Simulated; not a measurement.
# LiF with Na replacing Li: Gradients around a point defect

Defect: Na replacing Li, neutral cell, 54 atoms; a supercell of LiF (rock salt type, Fm-3m) built from an entry of the Crystallography Open Database (COD), with all atoms left at the host's positions.

Space group Fm-3m (No. 225); a = 12.0840 Å.

| site | Wyckoff | site symmetry | x | y | z |
| --- | --- | --- | --- | --- | --- |
| Na | 4a | m-3m | 0.0000 | 0.0000 | 0.0000 |
| Li2 | 48h | m.m2 | 0.1667 | 0.1667 | 0.0000 |
| Li5 | 32f | .3m | 0.3333 | 0.1667 | 0.1667 |
| Li15 | 24e | 4m.m | 0.5000 | 0.5000 | 0.3333 |
| F28 | 32f | .3m | 0.1667 | 0.1667 | 0.1667 |
| F30 | 24e | 4m.m | 0.5000 | 0.5000 | 0.1667 |
| F32 | 48i | m.m2 | 0.5000 | 0.3333 | 0.3333 |
| F41 | 4b | m-3m | 0.5000 | 0.5000 | 0.5000 |

One atom of each set is listed; the run and its k-mesh use a cell of 54 atoms with edges of 8.54, 8.54, 8.54 Å.

The numbers come from a DFT calculation (PBE, plane waves and PAW, scalar-relativistic, 420 eV cutoff, Γ-centred 3×3×3 k-points, Fermi–Dirac smearing 0.01 eV).

V_zz is the principal component of the electric field gradient with the largest magnitude, η = (V_xx − V_yy)/V_zz and C_Q = eQV_zz/h.

Moments used: Q(23Na) = 104.0 mb; Q(7Li) = -40.10 mb. A dash for C_Q marks nuclei without such a moment.

Task: What gradients do the nuclei at and around the defect feel?

Result: The run is not spin-polarised.

```
site  atoms alike  distance (Å)  to the next image (Å)  V_zz (10²¹ V/m²)     η  C_Q (MHz)
  Na            1          0.00                   8.54              0.00     –          0
 F30            6          2.01                   7.26             -1.87  0.00          –
 Li2           12          2.85                   5.70            -0.006  0.89      0.006
 F28            8          3.49                   6.04             0.057  0.00          –
Li15            6          4.03                   6.37            -0.007  0.00      0.007
 F32           12          4.50                   4.50            -0.026  0.33          –
 Li5            8          4.93                   4.93            <0.005     –         ≈0
 F41            1          6.04                   6.04              0.00     –          –
```

In the pure host every site is cubic and has no gradient, so all of these come from the defect and its images; values under about 0.05 can also be numerical noise.

The impurity has 6 F at 2.01 Å.

The defect repeats with the cell of 54 atoms, so it feels its images. F32, Li5 and F41 lie about as near to a second image as to the first, so V_zz and η there (zeros too) aren't those beside a lone defect. The neighbours have not yet relaxed around the defect (largest force 1.3 eV/Å), and relaxing can change the values around it severalfold.

Timing: the run behind this (54 atoms in its input) took 54 s of wall time on one thread of Arm Neoverse V1, with a peak memory of 1 GiB. Launch command: `dft run input.yaml --threads 1 --pin off --max-ram 3072MiB --backend cpu --events-out ev --progress --plain --runs-dir out`. The machine was shared, and the program was a development build.
